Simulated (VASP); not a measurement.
## TiAs under changes of volume

One of the cells (17.112 Å³/atom); the others are scaled copies at fixed shape and fractional positions:

```
As Ti
1.0
     3.60346    0.00000    0.00000
    -1.80173    3.12069    0.00000
     0.00000    0.00000    6.08699
As Ti
2 2
Cartesian
  0.0000 2.0805 1.5217
  1.8017 1.0402 4.5652
  0.0000 0.0000 0.0000
  3.6035 0.0000 3.0435
```

The cell is a database's computed one.

| Property | Result |
| --- | --- |
| Program | VASP 6.6.1 |
| Functional | PBEsol |
| Potentials or basis | VASP PAW PBE potentials, release 64 (As, Ti_sv) |
| Cutoff | 520 eV |
| k mesh | 8 × 8 × 4 |
| Occupations | fermi-dirac, width 0.05 eV |
| Spin | no spin polarisation |

```csv
volume (Å³/atom),energy over the lowest point (meV/atom),pressure (GPa)
16.428,12.06,5.8
16.770,2.93,2.8
17.112,0.00,0.0
17.455,?,?
17.797,10.30,-4.7
```

What does the run at 17.455 Å³/atom give?

Energy over the lowest point 2.64 meV/atom; pressure -2.4 GPa.

Worked out: A Birch-Murnaghan fit of order 2 (a polynomial in V^(-2/3)) to the other rows has its minimum at 17.12 Å³/atom with B0 = V·E''(V) = 130 GPa at fixed shape and positions, which overstates the stiffness. It gives 2.62 meV/atom at 17.455 Å³/atom, against the run's 2.64, and -dE/dV = -2.5 GPa, against -2.4.

Energies are extrapolated to zero smearing.

Caveats: the PAW data sets were made with another functional, which shifts forces and pressure a little.

Timing: 5 timed runs behind this (PBEsol equation of state; inputs of 4 atoms) took 20 to 22 s of wall time each (median 22 s), on 2 MPI ranks of Intel Xeon Platinum 8259CL (Skylake/Cascade Lake). Launch command: `mpirun -np 2 vasp_std > vasp.out`. The hosts were shared, so the times are rough.
